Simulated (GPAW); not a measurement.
Ti3Nb:

```xyz
4
Lattice="4.1334 0.0000 0.0000 0.0000 4.1334 0.0000 0.0000 0.0000 4.1334" Properties=species:S:1:pos:R:3 pbc="T T T"
Nb    0.0000    0.0000    0.0000
Ti    2.0667    2.0667    0.0000
Ti    2.0667    0.0000    2.0667
Ti    0.0000    2.0667    2.0667
```

The cell comes from a database or a generator and needn't be the stable form of this composition.

- Program: GPAW 26.7.0
- Task: relaxation of cell and atoms
- Functional: PBEsol
- Dispersion: D3(BJ)
- Potentials or basis: PAW data sets generated in the run's folder for this functional
- Cutoff: 600 eV
- Basis: pw
- k mesh: 7 × 7 × 7
- Occupations: fermi-dirac, width 0.05 eV
- Spin: no spin polarisation

At the start: pressure -11.2 GPa; volume 17.66 Å³/atom.

**Question.** Where does the relaxation end?

**Answer.** Over 4 steps the energy falls by 53.8 meV/atom and the volume is 16.08 Å³/atom (-8.9 %); space group Pm-3m (No. 221, to 0.05 Å).

The path:
| step | energy change (eV) | largest force (eV/Å) | pressure (GPa) | volume (Å³) |
| --- | --- | --- | --- | --- |
| 1 | 0.0000 | 0.0000 | -11.22 | 70.62 |
| 2 | -0.0582 | 0.0000 | -9.87 | 69.69 |
| 3 | -0.2121 | 0.0000 | 0.92 | 63.89 |
| 4 | -0.2152 | 0.0000 | -0.06 | 64.33 |

Final structure:
```
Nb Ti
1.0
     4.00690    0.00000    0.00000
     0.00000    4.00690    0.00000
     0.00000    0.00000    4.00690
Nb Ti
1 3
Direct
  0.00000 0.00000 0.00000
  0.50000 0.50000 0.00000
  0.50000 0.00000 0.50000
  0.00000 0.50000 0.50000
```

Caveat: the real-space grid changes only in steps as the cell moves; pairwise dispersion overbinds metals, which lowers pressure and volume.

Run time: the PBEsol+D3(BJ) cell relaxation behind this (4 atoms in its input) needed 2.8 min (wall time) on one thread of Arm Neoverse V1. The host was shared, so the time is rough.
